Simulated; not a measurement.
**Two states of FeBiO3**

```yaml
crystal:
  lattice:
    - [2.80917, 1.62187, 4.65713]
    - [-2.80917, 1.62187, 4.65713]
    - [0.00000, -6.48751, 9.31426]
  atoms:
    - { symbol: Bi, position: [0.00060, 0.00060, 0.00030] }
    - { symbol: Bi, position: [0.00060, 0.00060, 0.50030] }
    - { symbol: Bi, position: [0.50060, 0.50060, 0.25030] }
    - { symbol: Bi, position: [0.50060, 0.50060, 0.75030] }
    - { symbol: Fe, position: [0.22070, 0.22070, 0.11035] }
    - { symbol: Fe, position: [0.22070, 0.22070, 0.61035] }
    - { symbol: Fe, position: [0.72070, 0.72070, 0.36035] }
    - { symbol: Fe, position: [0.72070, 0.72070, 0.86035] }
    - { symbol: O, position: [0.40170, 0.52610, 0.46800] }
    - { symbol: O, position: [0.40170, 0.52610, 0.96800] }
    - { symbol: O, position: [0.93600, 0.40170, 0.26305] }
    - { symbol: O, position: [0.93600, 0.40170, 0.76305] }
    - { symbol: O, position: [0.52610, 0.93600, 0.20085] }
    - { symbol: O, position: [0.52610, 0.93600, 0.70085] }
    - { symbol: O, position: [0.43600, 0.02610, 0.45085] }
    - { symbol: O, position: [0.43600, 0.02610, 0.95085] }
    - { symbol: O, position: [0.02610, 0.90170, 0.21800] }
    - { symbol: O, position: [0.02610, 0.90170, 0.71800] }
    - { symbol: O, position: [0.90170, 0.43600, 0.01305] }
    - { symbol: O, position: [0.90170, 0.43600, 0.51305] }
```

Level: PBE, with U_eff = 6.7 eV on Fe d (all-electron-ortho-atomic projectors); 420 eV; 4×4×2 (shifted by 0, 0, 0.5 steps) mesh; gaussian occupations (width 0.0158 eV); the program, fixed geometry.

State A: Fe5 up, Fe6 up, Fe7 down, Fe8 down (collinear spin). State B: Fe5 up, Fe6 down, Fe7 up, Fe8 down (collinear spin).

Compare the two self-consistent states.

State A is lower by 18.2 meV an atom at zero smearing.

```tsv
state	free energy (meV/atom)	largest moment in a small sphere (μB)	net moment (μB/cell)	gap on mesh (eV)	pressure (GPa)	largest force (eV/Å)
A	0.0	3.93	0.00	2.62	2.9	0.18
B	18.2	3.97	0.00	2.57	3.3	0.29
```

Origin: a database entry at a rescaled volume. Caveats: an odd or shifted mesh can miss the band edges, so this level's true gap may be smaller; no spin-orbit coupling, which can shift this gap by tenths of an eV; gaps of Fe, Co and Ni magnets come out low on these datasets.

Of two timed runs behind this (inputs of 20 atoms), the shorter took 97 s of wall time and the longer 1.8 min, on 4 threads (processor not recorded). The program was a development build.
